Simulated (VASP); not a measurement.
**LuCuS2 in VASP: convergence with ENAUG**

Input of the first run (ENAUG 300); the others differ in this setting and in those tied to it:

INCAR

```
SYSTEM = LuCuS2
PREC = Medium ; ENCUT = 520
EDIFF = 1E-6 ; ISMEAR = 0
SIGMA = 0.02 ; LREAL = .False.
LASPH = .True. ; NELM = 60
ALGO = Normal ; ISIF = 2
LWAVE = .False. ; LCHARG = .False.
GGA = PE ; NBANDS = 32
ENAUG = 300
```

KPOINTS

```
Automatic mesh
0
Gamma
  6 6 4
  0 0 0
```

File POSCAR:

```
LuCuS2
1.0
    3.8299524187      0.0000000000      0.0000000000
   -1.9149762093      3.3168360899      0.0000000000
    0.0000000000      0.0000000000      6.0658055101
Lu Cu S
1 1 2
Direct
    0.3349790000      0.6675560000      0.0051070000
    0.6566380000      0.3328950000      0.3980230000
    0.0011340000      0.0016480000      0.2706030000
    0.6601260000      0.3306020000      0.7758960000
```

Potentials or basis: VASP PAW PBE potentials, release 64 (Lu, Cu, S).

Launch:

```sh
$ cat potpaw_PBE.64/Lu/POTCAR potpaw_PBE.64/Cu/POTCAR potpaw_PBE.64/S/POTCAR > POTCAR
$ mpirun -np 1 vasp_std > vasp.out
```

The cell isn't the ideal one: atoms moved at random, drawn with an rms of 0.02 Å.

The cell comes from a database or a generator and needn't be the stable form of this composition.

Hardware: 1 thread of Intel(R) Xeon(R) Platinum 8559C (Emerald Rapids), with other jobs on the host.

```
ENAUG  energy less the tightest run, at zero smearing (meV/atom)  pressure (GPa)  largest force (eV/Å)  SCF cycles  CPU time (s)  peak memory (GiB)
  300                                                      -1.51            2.52                 0.284          16           100               0.27
  400                                                      -1.55            2.54                 0.279          16           100               0.27
  500                                                      -0.71            2.50                 0.266          16           120               0.27
  700                                                      -0.06            2.47                 0.267          16           120               0.28
  900                                                      -0.09            2.47                 0.271          16           110               0.28
 1200                                                       0.01            2.46                 0.269          16           120                0.3
 1600                                                       0.00            2.46                 0.270          16           100               0.31
```

Against the tightest run, the energy stays within 1 meV/atom from 500 on; the pressure stays within 0.1 GPa from 300 on; the largest force stays within 0.005 eV/Å from 500 on. The tightest run that finished is the yardstick and may itself not be fully converged.
